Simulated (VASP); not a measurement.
Crystal: BePd.

```
Be Pd
1.0
     2.82876    0.00000    0.00000
     0.00000    2.82876    0.00000
     0.00000    0.00000    2.82876
Be Pd
1 1
Direct
  0.00000 0.00000 0.00000
  0.50000 0.50000 0.50000
```

```yaml
Program: VASP 6.6.1
Task: relaxation of cell and atoms
Functional: PBE
Dispersion: D3(BJ)
Potentials_or_basis: VASP PAW PBE potentials, release 64 (Be, Pd)
Cutoff: 600 eV
k_mesh: 14 × 14 × 14
Occupations: gaussian, width 0.1 eV
Spin: no spin polarisation
```

At the start: pressure -7.5 GPa; volume 11.32 Å³/atom.

Q: Where does the relaxation end?

A: Over 3 steps the energy falls by 11.7 meV/atom and the volume is 10.84 Å³/atom (-4.2 %); space group Pm-3m (No. 221, to 0.05 Å).

Step by step:
```tsv
step	energy change (eV)	largest force (eV/Å)	pressure (GPa)	volume (Å³)
1	0.0000	0.0000	-7.55	22.64
2	-0.0064	0.0000	7.49	20.93
3	-0.0233	0.0000	-0.01	21.69
```

Final structure:
```xyz
2
Lattice="2.7888 0.0000 0.0000 0.0000 2.7888 0.0000 0.0000 0.0000 2.7888" Properties=species:S:1:pos:R:3 pbc="T T T"
Be    0.0000    0.0000    0.0000
Pd    1.3944    1.3944    1.3944
```

Caveat: pairwise dispersion overbinds metals, which lowers pressure and volume.

Time and hardware: the PBE+D3(BJ) cell relaxation behind this (2 atoms in its input) took 37 s of wall time on one MPI rank of AMD EPYC 9R45 (Zen 5). Command: `mpirun -np 1 vasp_std > vasp.out`. The host was shared with other jobs, which can slow a run.
